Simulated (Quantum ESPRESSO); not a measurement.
# In2Te3 (Imm2) in Quantum ESPRESSO: band structure with PBEsol

Aim: the band structure of In2Te3 with PBEsol.

Program: Quantum ESPRESSO 7.5. These are calculated values, not measurements. Logs are shortened: lines on timing, memory, paths and dates and some standing lists are left out, and cuts for length are marked.

**1. Starting point**

Symmetry: Imm2, No. 44, orthorhombic system. Conventional cell: a = 4.474 Å, b = 13.414 Å, c = 6.449 Å, α = 90.00°, β = 90.00°, γ = 90.00°. Te (site symmetry m) has 3 In at 2.86 to 2.89 Å as nearest neighbours. Te (site symmetry mm2) is surrounded by 2 In at 2.76 Å. In (site symmetry m) has 4 Te at 2.76 to 2.89 Å as nearest neighbours.

The cell is a database's computed one.

**2. Band structure, PBEsol**

Input file pw.in:

```
&CONTROL
  calculation = 'scf'
  prefix = 'pwscf'
  outdir = './tmp'
  pseudo_dir = './pseudo'
  tprnfor = .true.
  tstress = .true.
  disk_io = 'low'
/
&SYSTEM
  ibrav = 0
  celldm(1) = 8
  nat = 5
  ntyp = 2
  ecutwfc = 56
  ecutrho = 448
  nbnd = 31
  occupations = 'smearing'
  smearing = 'fd'
  degauss = 0.00367493
/
&ELECTRONS
  conv_thr = 1d-09
  electron_maxstep = 120
  mixing_beta = 0.5
/
ATOMIC_SPECIES
Te   127.6000 te_pbesol_v1.uspp.F.UPF
In   114.8180 in_pbesol_v1.4.uspp.F.UPF
CELL_PARAMETERS alat
 -0.5284362813410   1.5842481395683   0.7616442672857
  0.5284362813410  -1.5842481395683   0.7616442672857
  0.5284362813410   1.5842481395683  -0.7616442672857
ATOMIC_POSITIONS crystal
Te     0.3709840000    0.0234335000    0.3475505000
Te     0.9731835000    0.9731835000    0.0000000000
Te     0.6758830000    0.0234335000    0.6524495000
In     0.0787470000    0.2400540000    0.8386930000
In     0.4013610000    0.2400540000    0.1613070000
K_POINTS automatic
7 7 7 0 0 0
```

Input file bands.in:

```
&CONTROL
  calculation = 'bands'
  prefix = 'pwscf'
  outdir = './tmp'
  pseudo_dir = './pseudo'
  disk_io = 'low'
  verbosity = 'high'
/
&SYSTEM
  ibrav = 0
  celldm(1) = 8
  nat = 5
  ntyp = 2
  ecutwfc = 56
  ecutrho = 448
  nbnd = 31
  occupations = 'smearing'
  smearing = 'fd'
  degauss = 0.00367493
/
&ELECTRONS
  conv_thr = 1d-08
  electron_maxstep = 120
  mixing_beta = 0.5
  diago_full_acc = .true.
  startingwfc = 'random'
/
ATOMIC_SPECIES
Te   127.6000 te_pbesol_v1.uspp.F.UPF
In   114.8180 in_pbesol_v1.4.uspp.F.UPF
CELL_PARAMETERS alat
 -0.5284362813410   1.5842481395683   0.7616442672857
  0.5284362813410  -1.5842481395683   0.7616442672857
  0.5284362813410   1.5842481395683  -0.7616442672857
ATOMIC_POSITIONS crystal
Te     0.3709840000    0.0234335000    0.3475505000
Te     0.9731835000    0.9731835000    0.0000000000
Te     0.6758830000    0.0234335000    0.6524495000
In     0.0787470000    0.2400540000    0.8386930000
In     0.4013610000    0.2400540000    0.1613070000
K_POINTS crystal
60
 0.0000000000  0.0000000000  0.0000000000 1
 0.0396878552 -0.0396878552 -0.0396878552 1
 0.0793757104 -0.0793757104 -0.0793757104 1
 0.1190635656 -0.1190635656 -0.1190635656 1
 0.1587514208 -0.1587514208 -0.1587514208 1
 0.1984392760 -0.1984392760 -0.1984392760 1
 0.2381271312 -0.2381271312 -0.2381271312 1
 0.2778149864 -0.2778149864 -0.2778149864 1
 0.3418874144 -0.2137425585 -0.3418874144 1
 0.4059598424 -0.1496701305 -0.4059598424 1
 0.4700322703 -0.0855977026 -0.4700322703 1
 0.5000000000  0.0000000000 -0.5000000000 1
 0.7500000000 -0.2500000000 -0.2500000000 1
 0.6875000000 -0.3125000000 -0.1875000000 1
 0.6250000000 -0.3750000000 -0.1250000000 1
 0.5625000000 -0.4375000000 -0.0625000000 1
 0.5000000000 -0.5000000000  0.0000000000 1
 0.6110925068 -0.6110925068  0.1389074932 1
 0.7221850136 -0.7221850136  0.2778149864 1
 0.6851541780 -0.6851541780  0.3148458220 1
 0.6481233424 -0.6481233424  0.3518766576 1
 0.6110925068 -0.6110925068  0.3889074932 1
 0.5740616712 -0.5740616712  0.4259383288 1
 0.5370308356 -0.5370308356  0.4629691644 1
 0.5000000000 -0.5000000000  0.5000000000 1
 0.4000000000 -0.4000000000  0.4000000000 1
 0.3000000000 -0.3000000000  0.3000000000 1
 0.2000000000 -0.2000000000  0.2000000000 1
 0.1000000000 -0.1000000000  0.1000000000 1
 0.0000000000  0.0000000000  0.0000000000 1
 0.0512971194  0.0512971194 -0.0512971194 1
 0.1025942387  0.1025942387 -0.1025942387 1
 0.1538913581  0.1538913581 -0.1538913581 1
 0.2051884774  0.2051884774 -0.2051884774 1
 0.2564855968  0.2564855968 -0.2564855968 1
 0.3077827161  0.3077827161 -0.3077827161 1
 0.4038913581  0.1538913581 -0.1538913581 1
 0.5000000000  0.0000000000  0.0000000000 1
 0.5312500000 -0.0312500000 -0.0312500000 1
 0.5625000000 -0.0625000000 -0.0625000000 1
 0.5937500000 -0.0937500000 -0.0937500000 1
 0.6250000000 -0.1250000000 -0.1250000000 1
 0.6562500000 -0.1562500000 -0.1562500000 1
 0.6875000000 -0.1875000000 -0.1875000000 1
 0.7187500000 -0.2187500000 -0.2187500000 1
 0.7500000000 -0.2500000000 -0.2500000000 1
 0.5299677297  0.0855977026 -0.5299677297 1
 0.5021946030  0.1133708292 -0.5021946030 1
 0.4744214763  0.1411439559 -0.4744214763 1
 0.4466483496  0.1689170826 -0.4466483496 1
 0.4188752229  0.1966902093 -0.4188752229 1
 0.3911020962  0.2244633360 -0.3911020962 1
 0.3633289695  0.2522364627 -0.3633289695 1
 0.3355558428  0.2800095894 -0.3355558428 1
 0.3077827161  0.3077827161 -0.3077827161 1
 0.6922172839 -0.3077827161  0.3077827161 1
 0.6441629629 -0.3558370371  0.3558370371 1
 0.5961086419 -0.4038913581  0.4038913581 1
 0.5480543210 -0.4519456790  0.4519456790 1
 0.5000000000 -0.5000000000  0.5000000000 1
```

Potentials or basis: GBRV 1.5 PBEsol.

Command:

```sh
$ OMP_NUM_THREADS=1 mpirun -n 2 pw.x -nk 2 -in pw.in > pw.out
$ OMP_NUM_THREADS=1 mpirun -n 2 pw.x -nk 2 -in bands.in > bands.out
```

pw.out:

```text
This program is part of the open-source Quantum ESPRESSO suite
     for quantum simulation of materials; please cite
         "P. Giannozzi et al., J. Phys.:Condens. Matter 21 395502 (2009);
         "P. Giannozzi et al., J. Phys.:Condens. Matter 29 465901 (2017);
         "P. Giannozzi et al., J. Chem. Phys. 152 154105 (2020);
     in publications or presentations arising from this work. More details at

     Message from routine setup:
     using ibrav=0 with symmetry is DISCOURAGED, use correct ibrav instead

     K-points division:     npool     =       2
     Subspace diagonalization in iterative solution of the eigenvalue problem:
     a serial algorithm will be used

     G-vector sticks info
     --------------------
     sticks:   dense  smooth     PW     G-vecs:    dense   smooth      PW
     Sum        5811    2887    861               209097    73813   11969

     Using Slab Decomposition

     bravais-lattice index     =            0
     lattice parameter (alat)  =       8.0000  a.u.
     unit-cell volume          =    1305.8640 (a.u.)^3
     number of atoms/cell      =            5
     number of atomic types    =            2
     number of electrons       =        44.00
     number of Kohn-Sham states=           31
     kinetic-energy cutoff     =      56.0000  Ry
     charge density cutoff     =     448.0000  Ry
     scf convergence threshold =      1.0E-09
     mixing beta               =       0.5000
     number of iterations used =            8  plain     mixing
     Exchange-correlation= SLA  PW   PSX  PSC
                           (   1   4  10   8   0   0   0)

     celldm(1)=   8.000000  celldm(2)=   0.000000  celldm(3)=   0.000000
     celldm(4)=   0.000000  celldm(5)=   0.000000  celldm(6)=   0.000000

     crystal axes: (cart. coord. in units of alat)
               a(1) = (  -0.528436   1.584248   0.761644 )
               a(2) = (   0.528436  -1.584248   0.761644 )
               a(3) = (   0.528436   1.584248  -0.761644 )

     reciprocal axes: (cart. coord. in units 2 pi/alat)
               b(1) = ( -0.000000  0.315607  0.656474 )
               b(2) = (  0.946188  0.000000  0.656474 )
               b(3) = (  0.946188  0.315607  0.000000 )

     PseudoPot. # 1 for Te read from file:
     te_pbesol_v1.uspp.F.UPF
     Pseudo is Ultrasoft + core correction, Zval =  6.0
     Generated by new atomic code, or converted to UPF format
     Using radial grid of  891 points,  5 beta functions with:
                l(1) =   0
                l(2) =   0
                l(3) =   1
                l(4) =   1
                l(5) =   2
     Q(r) pseudized with  6 coefficients,  rinner =    1.800   1.800   1.800
                                                       1.800   1.800

     PseudoPot. # 2 for In read from file:
     in_pbesol_v1.4.uspp.F.UPF
     Pseudo is Ultrasoft + core correction, Zval = 13.0
     Generated by new atomic code, or converted to UPF format
     Using radial grid of  889 points,  6 beta functions with:
                l(1) =   0
                l(2) =   0
                l(3) =   1
                l(4) =   1
                l(5) =   2
                l(6) =   2
     Q(r) pseudized with  6 coefficients,  rinner =    1.400   1.400   1.400
                                                       1.400   1.400

     atomic species   valence    mass     pseudopotential
     Te                6.00   127.60000     Te( 1.00)
     In               13.00   114.81800     In( 1.00)

      4 Sym. Ops. (no inversion) found

   Cartesian axes

     site n.     atom                  positions (alat units)
         1        Te     tau(   1) = (   0.0000000   1.1012125   0.0356960  )
         2        Te     tau(   2) = (   0.0000000   0.0000000   1.4824393  )
         3        Te     tau(   3) = (  -0.0000000   2.0672838   0.0356960  )
         4        In     tau(   4) = (   0.5284363   1.0731475  -0.3959728  )
         5        In     tau(   5) = (   0.0000000   0.5111006   0.3656715  )

     number of k points=    64  Fermi-Dirac smearing, width (Ry)=  0.0037
                       cart. coord. in units 2pi/alat
        k(    1) = (   0.0000000   0.0000000   0.0000000), wk =   0.0058309
        k(    2) = (   0.1351697   0.0450867   0.0000000), wk =   0.0233236
        k(    3) = (   0.2703394   0.0901735   0.0000000), wk =   0.0233236
        k(    4) = (   0.4055091   0.1352602   0.0000000), wk =   0.0233236
        k(    5) = (   0.1351697   0.0000000   0.0937821), wk =   0.0233236
        k(    6) = (   0.2703394   0.0450867   0.0937821), wk =   0.0466472
[... 56 lines left out ...]
        k(   63) = (  -0.0000000   0.2705204  -0.0000000), wk =   0.0116618
        k(   64) = (  -0.8110182  -0.0000000  -0.0000000), wk =   0.0116618

     Dense  grid:   209097 G-vectors     FFT dimensions: ( 100, 100, 100)

     Smooth grid:    73813 G-vectors     FFT dimensions: (  72,  72,  72)

     Initial potential from superposition of free atoms

     starting charge      40.9994, renormalised to      44.0000
     Starting wfcs are   30 randomized atomic wfcs +    1 random wfcs

     Self-consistent Calculation

     iteration #  1     ecut=    56.00 Ry     beta= 0.50
     Davidson diagonalization with overlap
     ethr =  1.00E-02,  avg # of iterations =  6.2

     total energy              =    -344.79552198 Ry
     estimated scf accuracy    <       2.90839384 Ry

     iteration #  2     ecut=    56.00 Ry     beta= 0.50
     Davidson diagonalization with overlap
     ethr =  6.61E-03,  avg # of iterations =  2.0

     total energy              =    -345.66671035 Ry
     estimated scf accuracy    <       0.41751245 Ry

     iteration #  3     ecut=    56.00 Ry     beta= 0.50
     Davidson diagonalization with overlap
     ethr =  9.49E-04,  avg # of iterations =  2.0
[... 43 lines left out ...]
     total energy              =    -345.76414765 Ry
     estimated scf accuracy    <       0.00000002 Ry

     iteration # 10     ecut=    56.00 Ry     beta= 0.50
     Davidson diagonalization with overlap
     ethr =  4.94E-11,  avg # of iterations =  3.2

     total energy              =    -345.76414766 Ry
     estimated scf accuracy    <          3.8E-09 Ry

     iteration # 11     ecut=    56.00 Ry     beta= 0.50
     Davidson diagonalization with overlap
     ethr =  8.74E-12,  avg # of iterations =  2.0

     End of self-consistent calculation

          k = 0.0000 0.0000 0.0000 (  9251 PWs)   bands (ev):

   -10.1551 -10.1548 -10.0866 -10.0848 -10.0818 -10.0659 -10.0294 -10.0266
   -10.0052 -10.0043  -7.1403  -6.1317  -5.5180  -1.2821   0.2519   1.0318
     1.4932   2.4874   3.0226   4.0060   4.0064   4.7076   4.7970   6.3681
     7.4683   8.1579   8.1806   8.2935   9.6458   9.7277  10.6186

          k = 0.1352 0.0451 0.0000 (  9255 PWs)   bands (ev):

   -10.1580 -10.1549 -10.0963 -10.0814 -10.0783 -10.0661 -10.0291 -10.0254
   -10.0075 -10.0049  -7.0300  -6.0937  -5.5176  -1.2786   0.1749   1.1547
     1.6175   2.0452   2.4894   3.7473   3.7994   4.1631   5.6235   6.8820
     7.6853   8.0730   8.1795   8.3471   9.0235   9.5467  10.6147

          k = 0.2703 0.0902 0.0000 (  9247 PWs)   bands (ev):

   -10.1642 -10.1591 -10.1145 -10.0755 -10.0735 -10.0617 -10.0273 -10.0240
   -10.0107 -10.0065  -6.7312  -6.0222  -5.5422  -1.2952  -0.1941   1.4195
     1.5415   1.8733   2.1387   3.1157   3.2838   3.7103   6.0945   6.6450
     7.2516   7.5642   8.5453   8.9036   9.3016   9.6954  10.3361
[... 325 lines left out ...]
   -10.1701 -10.1667 -10.1230 -10.0736 -10.0716 -10.0545 -10.0258 -10.0239
   -10.0118 -10.0072  -6.4016  -6.0140  -5.5752  -1.3244  -0.6742   1.4855
     1.5826   2.0187   2.2102   2.4854   3.0750   3.5064   5.8781   6.2720
     6.7532   7.3182   8.3415   9.0033   9.4005  10.0772  10.5484

          k =-0.2703-0.0000-0.0000 (  9246 PWs)   bands (ev):

   -10.1629 -10.1612 -10.1107 -10.0772 -10.0743 -10.0621 -10.0259 -10.0252
   -10.0101 -10.0073  -6.7649  -5.9968  -5.5093  -1.3409  -0.1578   1.3442
     1.5669   1.7994   2.0098   3.1294   3.4021   3.8354   6.0595   6.7019
     7.5443   7.6346   8.5106   8.8724   9.0447   9.7267  10.3604

          k =-0.0000 0.0000 0.3751 (  9246 PWs)   bands (ev):

   -10.1654 -10.1218 -10.1174 -10.0789 -10.0778 -10.0756 -10.0311 -10.0221
   -10.0077 -10.0001  -6.6095  -6.5915  -5.7901  -0.7694  -0.4495   1.7189
     2.6256   2.6276   2.9996   3.2332   3.2684   4.4945   5.1748   5.7244
     6.8123   8.3339   8.4846   8.6393   9.1814   9.9031  10.0920

          k =-0.0000-0.0451 0.4689 (  9218 PWs)   bands (ev):

   -10.1669 -10.1350 -10.1029 -10.0825 -10.0760 -10.0713 -10.0331 -10.0208
   -10.0092  -9.9991  -6.7542  -6.4625  -5.7742  -0.7573  -0.3371   1.7714
     2.3483   2.4372   3.0846   3.1668   3.5010   4.6148   5.2763   5.5353
     6.5778   8.1785   8.2541   8.7829   9.3235   9.9048  10.0744

          k = 0.1352 0.0000 0.4689 (  9227 PWs)   bands (ev):

   -10.1658 -10.1355 -10.1162 -10.0781 -10.0735 -10.0713 -10.0315 -10.0203
   -10.0107 -10.0008  -6.6451  -6.4110  -5.7621  -0.7328  -0.4411   1.6493
     2.1795   2.4038   2.4969   3.1891   3.2896   4.2465   5.8300   5.8440
     7.0505   7.7846   8.2440   9.0752   9.2306   9.7739   9.9916
[... 59 lines left out ...]
   -10.1675 -10.1464 -10.0895 -10.0856 -10.0739 -10.0669 -10.0353 -10.0200
   -10.0111  -9.9982  -6.8855  -6.4132  -5.6540  -1.0261   0.1602   1.9041
     2.2539   2.2955   2.6121   3.1323   3.3265   4.7748   5.5667   5.9383
     6.2853   8.1123   8.1947   8.5905   9.4598   9.5507   9.8257

          k =-0.8110-0.0000-0.0000 (  9220 PWs)   bands (ev):

   -10.1670 -10.1459 -10.1103 -10.0733 -10.0702 -10.0691 -10.0338 -10.0199
   -10.0123  -9.9999  -6.7675  -6.3658  -5.6628  -0.9905   0.0245   1.7876
     2.0358   2.2439   2.6915   2.9787   2.9949   4.3988   5.6914   6.1128
     6.9260   7.3766   7.6687   9.1502   9.5098   9.9681  10.1217

     the Fermi energy is     4.8779 ev

!    total energy              =    -345.76414766 Ry
     estimated scf accuracy    <          3.8E-11 Ry
     smearing contrib. (-TS)   =      -0.00008924 Ry
     internal energy E=F+TS    =    -345.76405842 Ry

     The total energy is F=E-TS. E is the sum of the following terms:
     one-electron contribution =    -156.53428776 Ry
     hartree contribution      =     102.37146826 Ry
     xc contribution           =    -117.65703674 Ry
     ewald contribution        =    -173.94420218 Ry

     convergence has been achieved in  11 iterations

     Forces acting on atoms (cartesian axes, Ry/au):

     atom    1 type  1   force =    -0.00000000   -0.00184554   -0.00122914
     atom    2 type  1   force =     0.00000000   -0.00000000    0.00290784
     atom    3 type  1   force =    -0.00000000    0.00184554   -0.00122914
     atom    4 type  2   force =    -0.00000000    0.00074012   -0.00022479
     atom    5 type  2   force =     0.00000000   -0.00074012   -0.00022479

     Total force =     0.004414     Total SCF correction =     0.000005

     Computing stress (Cartesian axis) and pressure

          total   stress  (Ry/bohr**3)                   (kbar)     P=      -18.96
  -0.00012827   0.00000000   0.00000000          -18.87        0.00        0.00
   0.00000000  -0.00012886  -0.00000000            0.00      -18.96       -0.00
   0.00000000   0.00000000  -0.00012960            0.00        0.00      -19.06

=------------------------------------------------------------------------------=
   JOB DONE.
=------------------------------------------------------------------------------=
```

It took 13 min on 2 MPI ranks of Arm Neoverse V1, shared host; peak memory 1.2 GiB.

What came out:

```yaml
Free_energy: -4704.3609 eV
Pressure: -1.9 GPa
Largest_force: 0.075 eV/Å
Band_gap_on_the_k_mesh: none (metal or under the smearing width)
```

Forces on the atoms (eV/Å):
```
Te   0.000 -0.047 -0.032
Te   0.000  0.000  0.075
Te   0.000  0.047 -0.032
In   0.000  0.019 -0.006
In   0.000 -0.019 -0.006
```

Levels at the corners of the path, in eV from the Fermi level:
```csv
point,band 19,band 20,band 21,band 22,band 23,band 24,band 25,band 26
Γ,-1.86,-0.87,-0.87,-0.17,-0.08,1.49,2.59,3.28
X,-2.66,-2.36,-1.65,-1.62,0.69,1.13,1.80,1.98
L,-2.77,-1.92,-1.52,-1.19,0.73,1.63,2.80,3.13
T,-2.79,-1.79,-1.46,-0.96,0.41,1.74,2.92,3.42
W,-2.46,-2.31,-1.58,-0.99,0.96,1.49,3.11,3.23
R,-2.47,-2.33,-1.90,-1.69,0.67,1.43,1.73,2.67
X1,-2.66,-2.36,-1.65,-1.62,0.69,1.13,1.80,1.98
Z,-2.12,-1.89,-1.54,-0.10,0.63,1.07,1.35,3.23
Γ,-1.86,-0.87,-0.87,-0.17,-0.08,1.49,2.59,3.28
Y,-1.82,-1.60,-1.53,-0.35,0.25,0.75,1.85,3.39
S,-1.98,-1.91,-1.63,-0.42,0.29,1.31,2.44,3.18
W,-2.46,-2.31,-1.58,-0.99,0.96,1.49,3.11,3.23
L1,-2.77,-1.92,-1.52,-1.19,0.73,1.63,2.80,3.13
Y,-1.82,-1.60,-1.53,-0.35,0.25,0.75,1.85,3.39
Y1,-1.82,-1.60,-1.53,-0.35,0.25,0.75,1.85,3.39
Z,-2.12,-1.89,-1.54,-0.10,0.63,1.07,1.35,3.23
```

Caveat: spin-orbit coupling is left out, which moves the levels of the heavy elements.
